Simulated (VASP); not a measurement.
Here is a VASP 6.6.1 calculation.

Contents of INCAR:

```
ALGO     = Normal         # electronic algorithm
EDIFF    = 1E-6           # SCF threshold, eV
ENCUT    = 500            # plane-wave cutoff, eV
GGA      = PS             # functional
GGA_COMPAT= F            
ISIF     = 2              # what is computed and relaxed
ISMEAR   = -1             # smearing method
LASPH    = T              # aspherical terms in the spheres
LCHARG   = T              # write CHGCAR
LELF     = T              # ELF
LREAL    = F              # projectors in reciprocal space
LVHAR    = T            
LWAVE    = F              # write WAVECAR
NBANDS   = 11             # bands
NELM     = 120            # most SCF steps
PREC     = Accurate       # precision mode
SIGMA    = 0.05           # smearing width, eV
```

Contents of KPOINTS:

```
k-points
0
Gamma
  8 8 8
```

The input POSCAR:

```
AlP
1.0
    0.0000000000      2.7072075025      2.7072075025
    2.7072075025      0.0000000000      2.7072075025
    2.7072075025      2.7072075025      0.0000000000
P Al
1 1
Direct
    0.7500000000      0.7500000000      0.7500000000
    0.0000000000      0.0000000000      0.0000000000
```

Potentials or basis: VASP PAW PBE potentials, release 64 (P, Al).

Command:

```sh
$ cat potpaw_PBE.64/P/POTCAR potpaw_PBE.64/Al/POTCAR > POTCAR
$ mpirun -np 1 vasp_std > vasp.out
```

Task: What does it give for the band gap on the k mesh?

Result: 1.39 eV, indirect (least direct gap 3.42 eV).

Task: What does it give for the pressure?

Result: 2.9 GPa.

Caveat: the PAW data sets were made with another functional, which shifts forces and pressure a little.

**Experimental background.**

From a printed reference work, data compilation, for a bulk crystal of AlP at 4.2 K: band gap 2.505 eV (indirect).

A measured gap of AlP is 2.505 eV (indirect; 4.2 K; a printed reference work, data compilation); the calculated 1.39 eV misses it by -1.12 eV. The value is that of PBEsol on a finite k mesh, which can miss the band edges, without temperature or zero-point motion. Semilocal functionals fall short of measured gaps as a rule.

Timing: the PBEsol single point behind this (2 atoms in its input) took 12 s of wall time on one MPI rank of Intel Xeon 6975P-C. The host was shared with other jobs.
